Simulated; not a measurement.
**Germanium, diamond: B3LYP at the BLYP geometry**

How do the levels change when part of the exchange is made exact, and what does it cost? Spin polarisation is left out. The geometry was relaxed under BLYP beforehand and is kept. Exact exchange is dear, so the k-mesh is coarse, and BLYP is run on the same mesh for comparison.

Method: DFT, plane waves (420 eV) with PBE-made PAW files, scalar-relativistic; functionals as named at each step.

**1. Starting point**

It takes space group Fd-3m (No. 227, cubic). Conventional cell: a = 5.894 Å, b = 5.894 Å, c = 5.894 Å, α = 90.00°, β = 90.00°, γ = 90.00°. Around Ge (site symmetry -43m) lie 4 Ge at 2.55 Å.

As a file:

```cif
data_structure
_symmetry_space_group_name_H-M 'Fd-3m:1'
_symmetry_Int_Tables_number 227
_cell_length_a 5.8938
_cell_length_b 5.8938
_cell_length_c 5.8938
_cell_angle_alpha 90.000
_cell_angle_beta 90.000
_cell_angle_gamma 90.000
_cell_volume 204.74
loop_
_atom_site_label
_atom_site_type_symbol
_atom_site_symmetry_multiplicity
_atom_site_Wyckoff_symbol
_atom_site_fract_x
_atom_site_fract_y
_atom_site_fract_z
_atom_site_occupancy
Ge1 Ge 8 a 0.50000 0.00000 0.50000 1
```

**2. BLYP on the coarse mesh**

The run with BLYP.

File input.yaml:

```yaml
crystal:
  lattice:
    - [0.0, 2.9469155335, 2.9469155335]
    - [2.9469155335, 0.0, 2.9469155335]
    - [2.9469155335, 2.9469155335, 0.0]
  atoms:
    - { symbol: Ge, position: [0.5, 0.5, 0.5] }
    - { symbol: Ge, position: [0.75, 0.75, 0.75] }
hamiltonian:
  xc: blyp
  pseudopotentials:
    kind: paw
    paw:
      Ge: "pseudopotentials/Ge.paw"
basis:
  ecutwfc: 420
  fft_grid_basis: typed
kpoints:
  mp_grid: { grid: [5, 5, 5], shift: [0, 0, 0] }
magnetization:
  spin_polarized: false
scf:
  occupations: { method: fermi_dirac, width: 0.1 }
```

**3. B3LYP, coarse mesh**

The run with B3LYP.

input.yaml, as its differences from that of step 2:

```diff
@@ -9,3 +9,3 @@
 hamiltonian:
-  xc: blyp
+  xc: b3lyp
   pseudopotentials:
```

(Steps that only read results are left out.)

**Question.** What will these runs give? Wanted: BLYP: gap; B3LYP: gap.

**Answer**, as computed:

| quantity | value |
| --- | --- |
| BLYP: gap | none (levels filled in part) |
| B3LYP: gap | none (levels filled in part) |
| B3LYP: SCF cycles, exchange loops | 14, 2 |
| B3LYP: CPU time over that of BLYP | 25 |

In words: Both BLYP and B3LYP leave levels filled in part. The hybrid took 25 times as much CPU time as BLYP on the same settings. B3LYP needed 2 outer loops of the exchange operator. The cell taken over is 13 % larger than the measured one (22.63 Å³/atom, COD), which weighs on all values here. The total energies in the logs cannot be compared from one functional to another.

**Sources of the measured values.**

The values are for bulk germanium in the cubic diamond structure (Fd-3m); all but the Raman line are taken from reference works and serve as general guides rather than fine tests. The room-temperature lattice constant is 0.5658 nm [5] and the density at 298 K is 5.3234 g/cm³ [6]; the two agree to within 0.1%. At room temperature the linear thermal expansion coefficient is 5.8 × 10⁻⁶ /K and the specific heat is 0.31 J/(g K) [7]. The room-temperature elastic constants are C11 = 1.289, C12 = 0.483 and C44 = 0.671, in units of 10¹² dyn/cm² [3]. Coherent inelastic neutron scattering at room temperature puts the zone-centre optical phonon at 9.02 ± 0.02 THz [1]. Micro-Raman scattering with 488 nm excitation gives 301 cm⁻¹ for the same mode in a bulk reference sample [8], which agrees within the neutron uncertainty. At X the neutron frequencies are 2.38 ± 0.02 THz (TA), 7.14 ± 0.02 THz (the degenerate LA/LO mode) and 8.17 ± 0.03 THz (TO) [1]. At L they are 1.87 ± 0.02 THz (TA), 6.63 ± 0.04 THz (LA), 7.27 ± 0.02 THz (the optical mode of L1 symmetry) and 8.55 ± 0.03 THz (TO) [1].

The fundamental gap is indirect, from Γ8 to L6, and magnetotransmission at 1.5 K gives 0.744 ± 0.001 eV [4]. The 1S indirect exciton, measured at 2.1 and 5.1 K, lies at 0.74046 ± 0.00003 eV [4], lower by the exciton binding energy of roughly 4 meV, so it is not itself the band gap. The direct gap at Γ, from magnetoabsorption, is 0.898 ± 0.001 eV at 1.5 K and 0.805 ± 0.001 eV at 293 K [4], a fall of 0.093 eV on warming. Electroreflectance at 10 K gives a valence-band spin-orbit splitting of 0.297 eV [4]. A static calculation without spin-orbit coupling misses the rise of the valence-band top by a third of this splitting, about 0.1 eV, as well as the zero-point lowering of the gaps, and both omissions make its gaps larger. The pressure coefficients are 5 × 10⁻⁶ eV cm²/kgf for the indirect gap and 12 × 10⁻⁶ eV cm²/kgf for the direct gap [9], or about 0.05 and 0.12 eV/GPa. The static dielectric constant at room temperature is 16.0 [7].

Cyclotron and magnetophonon resonance over 30–100 K give electron masses at the L minimum of 0.0807 ± 0.0008 m0 (transverse) and 1.57 ± 0.03 m0 (longitudinal) [2]. At 30 K the electron mass at Γ is 0.0380 ± 0.0005 m0 from piezomagnetoreflectance, and the split-off hole mass is 0.095 ± 0.007 m0 from piezomagnetoabsorption [2]. Cyclotron resonance at 4 K, with the field along [100], [110] and [111] in turn, gives heavy-hole masses of 0.284 ± 0.001, 0.352 ± 0.004 and 0.376 ± 0.001 m0, and light-hole masses of 0.0438 ± 0.0003, 0.0430 ± 0.0003 and 0.0426 ± 0.0002 m0 [2]. These hole masses describe orbits around the field direction, not the band curvature along it.

Sources

[1] a printed reference work, on heat capacities and phonon frequencies of group IV semiconductors
[2] a printed reference work, on effective masses and transport in group IV semiconductors
[3] a printed reference work, on silicon and semiconductor properties for mechanical sensors
[4] a printed reference work, on band gaps and excitons of Group IV semiconductors
[5] a printed reference work, on introduction to compound semiconductors and their properties
[6] a printed reference work, on unit conversions and silicon and germanium properties
[7] a printed reference work, on semiconductor property tables for germanium, silicon, gallium arsenide
[8] "Defect-free high Sn-content GeSn on insulator grown by rapid melting growth" (2016, doi:10.1038/srep38386)
[9] a printed reference work, on pressure dependence of semiconductor energy gaps

Of two timed runs behind this (inputs of 2 atoms), the shorter took 0.39 s of wall time and the longer 5.8 s, on 4 threads (processor not recorded). The program was a development build.
